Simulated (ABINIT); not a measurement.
# NbC (Niobocarbide) (Fm-3m) in ABINIT: reference runs

Aim: a first look at NbC (Niobocarbide) with PBE, on the cell as given and on a disturbed one.

Program: ABINIT 10.8.3 (patched build). These are calculated values, not measurements. Logs are shortened: lines on timing, memory, paths and dates and some standing lists are left out, and cuts for length are marked. The log counts tension as positive stress, the text compression.

## Step 1: The crystal as given

Symmetry: Fm-3m, No. 225, cubic system. Conventional cell: a = 4.469 Å, b = 4.469 Å, c = 4.469 Å, α = 90.00°, β = 90.00°, γ = 90.00°. Around Nb (site symmetry m-3m) lie 6 C at 2.23 Å. C (site symmetry m-3m) has 6 Nb at 2.23 Å as nearest neighbours.

## Step 2: Single point, PBE

File run.abi:

```
# Pseudopotentials
pp_dirpath "./"
pseudos "Nb.GGA_PBE-JTH.xml, C.GGA_PBE-JTH.xml"

# Structure
structure "poscar:POSCAR"
natom 2

# Plane-wave basis
ecut 19.0
pawecutdg 38.0

# k points
kptopt 1
ngkpt 10 10 10
nshiftk 1
shiftk 0.0 0.0 0.0

# Exchange and correlation
ixc 11

# Bands and occupations
nband 13
occopt 3
tsmear 0.00183747

# SCF cycle
nstep 100
tolvrs 1.0e-9

# Output
iomode 3
prtwf 0
prteig 0
prtebands 0
enunit 1
prtden 1
prtvha 1
prtvclmb 1
prtpot 1
```

File POSCAR:

```
NbC
1.0
    0.0000000000      2.2345500000      2.2345500000
    2.2345500000      0.0000000000      2.2345500000
    2.2345500000      2.2345500000      0.0000000000
Nb C
1 1
Direct
    0.0000000000      0.0000000000      0.0000000000  Nb
    0.5000000000      0.5000000000      0.5000000000  C
```

Potentials or basis: JTH PAW PBE v2.0.

Run with:

```
> abinit run.abi > log 2>&1
```

run.abo:

```text
.Version 10.8.3 of ABINIT
 Symmetries : space group Fm -3 m (#225); Bravais cF (face-center cubic)
================================================================================
 Values of the parameters that define the memory need of the present run
     intxc =       0    ionmov =       0      iscf =      17    lmnmax =      18
     lnmax =       6     mgfft =      24  mpssoang =       3    mqgrid =    3001
     natom =       2  nloc_mem =       2    nspden =       1   nspinor =       1
    nsppol =       1      nsym =      48    n1xccc =       1    ntypat =       2
    occopt =       3   xclevel =       2
       mpw =         610          nfft =       13824          nkpt =          47
 PAW method is used; the additional fine FFT grid is defined by:
   mgfftf=        36    nfftf =     46656
================================================================================
================================================================================

--------------------------------------------------------------------------------
------------- Echo of variables that govern the present computation ------------
--------------------------------------------------------------------------------
 -outvars: echo values of preprocessed input variables --------
            acell      1.0000000000E+00  1.0000000000E+00  1.0000000000E+00 Bohr
              amu      9.29063800E+01  1.20110000E+01
             ecut      1.90000000E+01 Hartree
           enunit           1
              ixc          11
         kptrlatt       10    0    0      0   10    0      0    0   10
          kptrlen      5.97178195E+01
            natom           2
            nband          13
            ngfft          24      24      24
          ngfftdg          36      36      36
             nkpt          47
            nstep         100
             nsym          48
           ntypat           2
           occopt           3
        pawecutdg      3.80000000E+01 Hartree
         pawxcdev           0
        prtebands           0
           prteig           0
           prtpot           1
         prtvclmb           1
           prtvha           1
            prtwf           0
            rprim      0.0000000000E+00  4.2226875146E+00  4.2226875146E+00
                       4.2226875146E+00  0.0000000000E+00  4.2226875146E+00
                       4.2226875146E+00  4.2226875146E+00  0.0000000000E+00
          spgroup         225
           tolvrs      1.00000000E-09
           tsmear      1.83747000E-03 Hartree
            typat      1  2
           useylm           1
           xangst      0.0000000000E+00  0.0000000000E+00  0.0000000000E+00
                       2.2345500000E+00  2.2345500000E+00  2.2345500000E+00
            xcart      0.0000000000E+00  0.0000000000E+00  0.0000000000E+00
                       4.2226875146E+00  4.2226875146E+00  4.2226875146E+00
             xred      0.0000000000E+00  0.0000000000E+00  0.0000000000E+00
                       5.0000000000E-01  5.0000000000E-01  5.0000000000E-01
            znucl       41.00000    6.00000

================================================================================

 chkinp: Checking input parameters for consistency.

================================================================================
== DATASET  1 ==================================================================

--- !DatasetInfo
iteration_state: {dtset: 1, }
dimensions: {natom: 2, nkpt: 47, mband: 13, nsppol: 1, nspinor: 1, nspden: 1, mpw: 610, }
cutoff_energies: {ecut:  19.0, pawecutdg:  38.0, }
electrons: {nelect:   1.70000000E+01, charge:   0.00000000E+00, occopt:   3.00000000E+00, tsmear:   1.83747000E-03, }
meta: {optdriver: 0, ionmov: 0, optcell: 0, iscf: 17, paral_kgb: 0, }
...

 Exchange-correlation functional for the present dataset will be:
  GGA: Perdew-Burke-Ernzerhof functional - ixc=11
  J.P.Perdew, K.Burke, M.Ernzerhof, PRL 77, 3865 (1996)

 Real(R)+Recip(G) space primitive vectors, cartesian coordinates (Bohr,Bohr^-1):
 R(1)=  0.0000000  4.2226875  4.2226875  G(1)= -0.1184080  0.1184080  0.1184080
 R(2)=  4.2226875  0.0000000  4.2226875  G(2)=  0.1184080 -0.1184080  0.1184080
 R(3)=  4.2226875  4.2226875  0.0000000  G(3)=  0.1184080  0.1184080 -0.1184080
 Unit cell volume ucvol=  1.5059024E+02 bohr^3
 Angles (23,13,12)=  6.00000000E+01  6.00000000E+01  6.00000000E+01 degrees

 Coarse grid specifications (used for wave-functions):

 getcut: wavevector=  0.0000  0.0000  0.0000  ngfft=  24  24  24
         ecut(hartree)=     19.000   => boxcut(ratio)=   2.04817

 Fine grid specifications (used for densities):

 getcut: wavevector=  0.0000  0.0000  0.0000  ngfft=  36  36  36
         ecut(hartree)=     38.000   => boxcut(ratio)=   2.17241

--- Pseudopotential description ------------------------------------------------
- pspini: atom type   1  psp file is ./Nb.GGA_PBE-JTH.xml
 Pseudopotential format is: paw10
 basis_size (lnmax)=  6 (lmn_size= 18), orbitals=   0   0   1   1   2   2
 Spheres core radius: rc_sph= 2.22094190
 Shapefunction is BESSEL type: shapef(r,l)=aa(1,l)*jl(q(1,l)*r)+aa(2,l)*jl(q(2,l)*r)
 Radius for shape functions =  1.90969629
 Compensation charge density is not taken into account in XC energy/potential

- pspini: atom type   2  psp file is ./C.GGA_PBE-JTH.xml
 Pseudopotential format is: paw10
 basis_size (lnmax)=  4 (lmn_size=  8), orbitals=   0   0   1   1
 Spheres core radius: rc_sph= 1.50736703
 Shapefunction is SIN type: shapef(r)=[sin(pi*r/rshp)/(pi*r/rshp)]**2
 Radius for shape functions =  1.30052589
 Compensation charge density is not taken into account in XC energy/potential

   3.40575886E+02                                ecore*ucvol(ha*bohr**3)
--------------------------------------------------------------------------------

================================================================================

--- !BeginCycle
iteration_state: {dtset: 1, }
solver: {iscf: 17, nstep: 100, nline: 4, wfoptalg: 10, }
tolerances: {tolvrs: 1.00E-09, }
...

     iter   Etot(hartree)      deltaE(h)  residm     nres2
 ETOT  1  -63.331784769960    -6.333E+01 4.543E-01 4.386E+01
 ETOT  2  -63.348303767717    -1.652E-02 7.584E-03 1.805E+01
 ETOT  3  -63.317947686481     3.036E-02 2.832E-03 4.746E-01
 ETOT  4  -63.318795159759    -8.475E-04 3.258E-03 1.684E-01
 ETOT  5  -63.318315198346     4.800E-04 1.473E-04 1.060E-03
 ETOT  6  -63.318326893539    -1.170E-05 2.787E-04 7.126E-04
 ETOT  7  -63.318325872478     1.021E-06 3.107E-05 1.967E-05
 ETOT  8  -63.318325860371     1.211E-08 4.499E-05 3.898E-06
 ETOT  9  -63.318325853937     6.433E-09 6.408E-06 2.981E-07
 ETOT 10  -63.318325853528     4.093E-10 9.015E-06 4.098E-09
 ETOT 11  -63.318325853543    -1.494E-11 3.043E-06 3.060E-09
 ETOT 12  -63.318325853538     5.265E-12 7.068E-06 5.568E-11

 At SCF step   12       nres2   =  5.57E-11 < tolvrs=  1.00E-09 =>converged.

 Cartesian components of stress tensor (hartree/bohr^3)
  sigma(1 1)= -8.89072007E-05  sigma(3 2)=  0.00000000E+00
  sigma(2 2)= -8.89072007E-05  sigma(3 1)=  0.00000000E+00
  sigma(3 3)= -8.89072007E-05  sigma(2 1)=  0.00000000E+00

--- !ResultsGS
iteration_state: {dtset: 1, }
comment   : Summary of ground state results
lattice_vectors:
- [  0.0000000,   4.2226875,   4.2226875, ]
- [  4.2226875,   0.0000000,   4.2226875, ]
- [  4.2226875,   4.2226875,   0.0000000, ]
lattice_lengths: [   5.97178,    5.97178,    5.97178, ]
lattice_angles: [ 60.000,  60.000,  60.000, ] # degrees, (23, 13, 12)
lattice_volume:   1.5059024E+02
convergence: {deltae:  5.265E-12, res2:  5.568E-11, residm:  7.068E-06, diffor: null, }
etotal    :  -6.33183259E+01
entropy   :   0.00000000E+00
fermie    :   5.46948975E-01
cartesian_stress_tensor: # hartree/bohr^3
- [ -8.89072007E-05,   0.00000000E+00,   0.00000000E+00, ]
- [  0.00000000E+00,  -8.89072007E-05,   0.00000000E+00, ]
- [  0.00000000E+00,   0.00000000E+00,  -8.89072007E-05, ]
pressure_GPa:   2.6157E+00
xred      :
- [  0.0000E+00,   0.0000E+00,   0.0000E+00, Nb]
- [  5.0000E-01,   5.0000E-01,   5.0000E-01,  C]
cartesian_forces: # hartree/bohr
- [ -0.00000000E+00,  -0.00000000E+00,  -0.00000000E+00, ]
- [ -0.00000000E+00,  -0.00000000E+00,  -0.00000000E+00, ]
force_length_stats: {min:   0.00000000E+00, max:   0.00000000E+00, mean:   0.00000000E+00, }
...

 Integrated electronic density in atomic spheres:
 ------------------------------------------------
 Atom  Sphere_radius  Integrated_density
    1        2.22094         10.16320675
    2        1.50737          2.44167155

================================================================================

 ----iterations are completed or convergence reached----

 Mean square residual over all n,k,spin=   14.094E-09; max=  70.677E-07
 reduced coordinates (array xred) for    2 atoms
       0.000000000000      0.000000000000      0.000000000000
       0.500000000000      0.500000000000      0.500000000000
 rms dE/dt=  0.0000E+00; max dE/dt=  0.0000E+00; dE/dt below (all hartree)
    1       0.000000000000      0.000000000000      0.000000000000
    2       0.000000000000      0.000000000000      0.000000000000

 cartesian coordinates (angstrom) at end:
    1      0.00000000000000     0.00000000000000     0.00000000000000
    2      2.23455000000000     2.23455000000000     2.23455000000000

 cartesian forces (hartree/bohr) at end:
    1     -0.00000000000000    -0.00000000000000    -0.00000000000000
    2     -0.00000000000000    -0.00000000000000    -0.00000000000000
 frms,max,avg= 0.0000000E+00 0.0000000E+00   0.000E+00  0.000E+00  0.000E+00 h/b

 cartesian forces (eV/Angstrom) at end:
    1     -0.00000000000000    -0.00000000000000    -0.00000000000000
    2     -0.00000000000000    -0.00000000000000    -0.00000000000000
 frms,max,avg= 0.0000000E+00 0.0000000E+00   0.000E+00  0.000E+00  0.000E+00 e/A
 length scales=  1.000000000000  1.000000000000  1.000000000000 bohr
              =  0.529177210544  0.529177210544  0.529177210544 angstroms
 Fermi (or HOMO) energy (eV) =  14.88324   Average Vxc (eV)= -13.06283
 Eigenvalues (   eV  ) for nkpt=  47  k points:
 kpt#   1, nband= 13, wtk=  0.00100, kpt=  0.0000  0.0000  0.0000 (reduced coord)
 -40.81538  -16.52647  -16.52647  -16.52647    1.51262   13.63818   13.63818   13.63818
  14.72557   14.72557   14.72557   15.29779   15.29779
 prteigrs : prtvol=0 or 1, do not print more k-points.

--- !EnergyTerms
iteration_state     : {dtset: 1, }
comment             : Components of total free energy in Hartree
kinetic             :  1.64709336371598E+01
hartree             :  8.58465870281577E+00
xc                  : -8.79822229475403E+00
Ewald energy        : -5.69265248967584E+01
psp_core            :  2.26160662079411E+00
local_psp           : -4.01535080489535E+01
PAW spherical_terms :  1.52428326306117E+01
internal            : -6.33182236490845E+01
'-kT*entropy'       : -1.04149205863846E-04
total_energy        : -6.33183277982904E+01
total_energy_eV     : -1.72297947416892E+03
...

--- !EnergyTermsDC
iteration_state     : {dtset: 1, }
comment             : '"Double-counting" decomposition of free energy'
band_energy         : -3.61942312855055E+00
Ewald energy        : -5.69265248967584E+01
psp_core            :  2.26160662079411E+00
xc_dc               : -7.31951291914899E+00
PAW spherical_terms :  2.28563261933212E+00
internal            : -6.33182217043317E+01
'-kT*entropy'       : -1.04149205863846E-04
total_energy_dc     : -6.33183258535376E+01
total_energy_dc_eV  : -1.72297942124949E+03
...

--- !EnergyTermsWithPAWCore
iteration_state     : {dtset: 1, }
comment             : 'Components of total free energy, including PAW core contributions'
Total energy        : -3.85812984493669E+03
Total energy DC     : -3.85812984299193E+03
Total energy (eV)   : -1.04985061397719E+05
Total energy DC (eV): -1.04985061344800E+05
...

 Cartesian components of stress tensor (hartree/bohr^3)
  sigma(1 1)= -8.89072007E-05  sigma(3 2)=  0.00000000E+00
  sigma(2 2)= -8.89072007E-05  sigma(3 1)=  0.00000000E+00
  sigma(3 3)= -8.89072007E-05  sigma(2 1)=  0.00000000E+00

-Cartesian components of stress tensor (GPa)         [Pressure=  2.6157E+00 GPa]
- sigma(1 1)= -2.61574015E+00  sigma(3 2)=  0.00000000E+00
- sigma(2 2)= -2.61574015E+00  sigma(3 1)=  0.00000000E+00
- sigma(3 3)= -2.61574015E+00  sigma(2 1)=  0.00000000E+00

== END DATASET(S) ==============================================================
================================================================================

 -outvars: echo values of variables after computation  --------
            acell      1.0000000000E+00  1.0000000000E+00  1.0000000000E+00 Bohr
           etotal     -6.3318325854E+01
            fcart     -0.0000000000E+00 -0.0000000000E+00 -0.0000000000E+00
                      -0.0000000000E+00 -0.0000000000E+00 -0.0000000000E+00
            rprim      0.0000000000E+00  4.2226875146E+00  4.2226875146E+00
                       4.2226875146E+00  0.0000000000E+00  4.2226875146E+00
                       4.2226875146E+00  4.2226875146E+00  0.0000000000E+00
           strten     -8.8907200699E-05 -8.8907200699E-05 -8.8907200699E-05
                       0.0000000000E+00  0.0000000000E+00  0.0000000000E+00
           xangst      0.0000000000E+00  0.0000000000E+00  0.0000000000E+00
                       2.2345500000E+00  2.2345500000E+00  2.2345500000E+00
             xred      0.0000000000E+00  0.0000000000E+00  0.0000000000E+00
                       5.0000000000E-01  5.0000000000E-01  5.0000000000E-01
 Calculation completed.
```

Run time: 15 s. Hardware: 1 thread of Arm Neoverse V1, shared host; peak memory 0.11 GiB.

What came out:

```yaml
Free_energy: -1722.9794 eV
Pressure: 2.6 GPa
Band_gap_on_the_k_mesh: none (metal or under the smearing width)
Valence_electrons_inside_the_program's_atomic_spheres: Nb 10.16; C 2.44
```

Levels at points of the mesh, in eV from the Fermi level:
```
           k point  band 5  band 6  band 7  band 8  band 9  band 10  band 11  band 12  band 13
(0.00, 0.00, 0.00)  -13.37   -1.25   -1.25   -1.25   -0.16    -0.16    -0.16     0.41     0.41
(0.50, 0.00, 0.00)   -9.71   -7.49   -5.06   -5.06    2.21     2.21     3.64     5.84     8.99
(0.50, 0.50, 0.00)  -12.04   -4.11   -3.78   -1.25   -1.25     2.05     3.30     3.30     6.54
```

## Step 3: Single point, PBE (atoms moved at random, drawn with an rms of 0.05 Å)

Edit run.abi of step 2 so:

```diff
@@ -5,4 +5,17 @@
 # Structure
-structure "poscar:POSCAR"
+acell 5.9717819488 5.9717819488 5.9717819488
+rprim
+     0.0000000000     0.7071067812     0.7071067812
+     0.7071067812     0.0000000000     0.7071067812
+     0.7071067812     0.7071067812     0.0000000000
+ntypat 2
+znucl 41 6
 natom 2
+typat 1 2
+xred
+    -0.0042610000     0.0003310000     0.0077600000
+     0.5091750000     0.5164590000     0.4878700000
+chkprim 0
+chksymtnons 0
+tolsym 1.0e-6
 
@@ -35,3 +48,3 @@
 prtebands 0
-enunit 1
+enunit 2
 prtden 1
```

Potentials or basis: JTH PAW PBE v2.0.

Run with:

```
> abinit run.abi > log 2>&1
```

Wall time 2.1 min (1 thread of Arm Neoverse V1, shared host); peak memory 0.24 GiB.

The run converged. Its results:

| Item | Value |
| --- | --- |
| Free energy | -1722.9535 eV |
| Pressure | 3.2 GPa |
| Largest force | 0.767 eV/Å |
| Band gap on the k mesh | none (metal or under the smearing width) |
| Valence electrons inside the program's atomic spheres | Nb 10.16; C 2.45 |

Forces on the atoms (eV/Å):
```
Nb  -0.090 -0.159  0.745
C    0.090  0.159 -0.745
```

Stress tensor (GPa, compression positive):
```
 2.60 -0.01  0.00
-0.01  2.66  0.00
 0.00  0.00  4.38
```

Levels at points of the mesh, in eV from the Fermi level:
| k point | band 5 | band 6 | band 7 | band 8 | band 9 | band 10 | band 11 | band 12 |
| --- | --- | --- | --- | --- | --- | --- | --- | --- |
| (0.00, 0.00, 0.00) | -13.38 | -1.42 | -1.41 | -1.25 | -0.56 | -0.04 | 0.02 | 0.45 |
| (0.50, 0.00, 0.00) | -9.73 | -7.49 | -5.06 | -5.05 | 2.19 | 2.20 | 3.63 | 5.77 |
| (0.00, 0.50, 0.00) | -9.74 | -7.49 | -5.06 | -5.05 | 2.19 | 2.20 | 3.63 | 5.79 |
| (0.50, 0.50, 0.00) | -12.04 | -4.12 | -3.78 | -1.26 | -1.25 | 2.05 | 3.29 | 3.29 |
| (0.00, 0.00, 0.50) | -9.74 | -7.48 | -5.07 | -5.06 | 2.19 | 2.21 | 3.63 | 5.81 |
| (0.50, 0.00, 0.50) | -12.04 | -4.19 | -3.79 | -1.29 | -1.16 | 2.10 | 3.29 | 3.30 |
| (0.00, 0.50, 0.50) | -12.04 | -4.20 | -3.79 | -1.29 | -1.16 | 2.10 | 3.29 | 3.30 |
| (0.50, 0.50, 0.50) | -9.73 | -7.49 | -5.06 | -5.04 | 2.19 | 2.20 | 3.63 | 5.76 |
